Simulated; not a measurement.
The system is SnS.

```
Sn S
1.0
     0.00000    2.90000    2.90000
     2.90000    0.00000    2.90000
     2.90000    2.90000    0.00000
Sn S
1 1
Direct
  0.50000 0.50000 0.50000
  0.00000 0.00000 0.00000
```

Measurements of this composition are mostly on another form, of space group No. 62.

* Program: an electronic-structure code
* Task: relaxation of cell and atoms
* Functional: BLYP
* Potentials or basis: built-in PAW
* Cutoff: 420 eV (not typed: the program's choice for these potentials)
* k mesh: 8 × 8 × 8
* Occupations: fermi-dirac, width 0.05 eV
* Spin: no spin polarisation

At the start: volume 24.39 Å³/atom.

Problem. Where does the relaxation end?

Solution. It ends after 5 steps and the volume is 26.93 Å³/atom (+10.4 %); space group Fm-3m (No. 225, to 0.05 Å).

Step by step:
| step | energy change (eV) | largest force (eV/Å) | volume (Å³) |
| --- | --- | --- | --- |
| 1 | 0.0000 | 0.0000 | 48.78 |
| 2 | -0.0643 | 0.0000 | 56.43 |
| 3 | -0.0800 | 0.0000 | 54.26 |
| 4 | -0.0804 | 0.0000 | 53.85 |
| 5 | -0.0810 | 0.0000 | 53.85 |

Final structure:
```cif
data_structure
_symmetry_space_group_name_H-M 'P 1'
_symmetry_Int_Tables_number 1
_cell_length_a 4.2388
_cell_length_b 4.2388
_cell_length_c 4.2388
_cell_angle_alpha 60.000
_cell_angle_beta 60.000
_cell_angle_gamma 60.000
_cell_volume 53.85
loop_
_atom_site_label
_atom_site_type_symbol
_atom_site_fract_x
_atom_site_fract_y
_atom_site_fract_z
_atom_site_occupancy
Sn1 Sn 0.50000 0.50000 0.50000 1
S1 S 0.00000 0.00000 0.00000 1
```

Caveat: the plane-wave basis is chosen anew once the cell has moved, so the energies of steps on either side of that aren't comparable; the volume moved by +10 % from the deposited cell, more than functionals usually miss; the PAW data sets come from PBE, with cores solved anew for the run's functional, which leaves a small shift of forces and pressure.

Run time: the BLYP cell relaxation behind this (2 atoms in its input) took 4.4 s on 2 threads of Arm Neoverse V1, with a peak memory of 0.32 GiB. The command was `dft run input.yaml --threads 2 --pin off --max-ram 5632MiB --backend cpu --events-out ev --progress --plain --runs-dir out`. The host was shared, so the time is rough. The program was a development build.
